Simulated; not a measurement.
## MnAlGe: a prediction, then the measurements

All numbers below come from DFT PBE, scalar-relativistic, plane waves, PAW.

Settings: cutoff 420 eV, Γ-centred mesh 10×10×6 on the computed 6-atom cell, Gaussian smearing of 0.10 eV; collinear spin from starting moments 2.14 2.14 0 0 0 0 μB.

Relaxed structure, symmetry kept:

```
Mn Al Ge
1.0
     3.88866    0.00000    0.00000
     0.00000    3.88866    0.00000
     0.00000    0.00000    5.91502
Mn Al Ge
2 2 2
Direct
  0.00000 0.00000 0.00000
  0.50000 0.50000 0.00000
  0.50000 0.00000 0.70579
  0.00000 0.50000 0.29421
  0.50000 0.00000 0.27785
  0.00000 0.50000 0.72215
```

```json
{
 "Space group": "P4/nmm (No. 129)",
 "Volume per atom": "14.91 Å³",
 "Formation energy from the elements' standard states (uncorrected)": "-0.191 eV/atom",
 "Kohn–Sham band gap": "none (metal)",
 "Density of states at the Fermi level": "2.48 states/eV per cell",
 "Löwdin character within 0.5 eV of the Fermi level": "Mn 3d 74 %, Ge 4p 9 %, Al 3p 9 %",
 "Bulk modulus": "117 GPa",
 "Its pressure derivative": "5.2",
 "Bader charges (e)": "Mn (2 in the cell) -0.19, Al (2 in the cell) 1.40, Ge (2 in the cell) -1.21",
 "Total moment": "3.86 μB per cell",
 "Site moments (μB; atoms counted from 1 over the whole cell)": "Mn (atom 1) 1.94, Mn (atom 2) 1.94, Ge (atom 5) -0.05, Ge (atom 6) -0.05"
}
```

Only this magnetic start was tried.

**Measured values to compare with.**

A printed reference work, monograph reports, for a bulk crystal of MnAlGe: lattice constant a 3.914 Å; lattice constant c 5.933 Å.

A measured lattice constant a of MnAlGe is 3.914 Å (a printed reference work, monograph); the calculated 3.889 Å misses it by -0.6 %. A measured lattice constant c of MnAlGe is 5.933 Å (a printed reference work, monograph); the calculated 5.915 Å misses it by -0.3 %. The calculation is for 0 K without zero-point motion.

Timing: 12 of the runs behind this took 1.4 s to 6.5 min of wall time each (median 82 s), on 1 to 10 threads of Intel Xeon Platinum 8259CL (Skylake/Cascade Lake) or Intel Xeon at 2.5 GHz (Skylake/Cascade Lake), where recorded. Of these: PBE fixed-volume relaxation (7 runs), 45 to 94 s each on one thread; PBE cell relaxation, 6.4 min on one thread. Each time covers all that its run computed. Some hosts were shared with other jobs. The program was a development build.
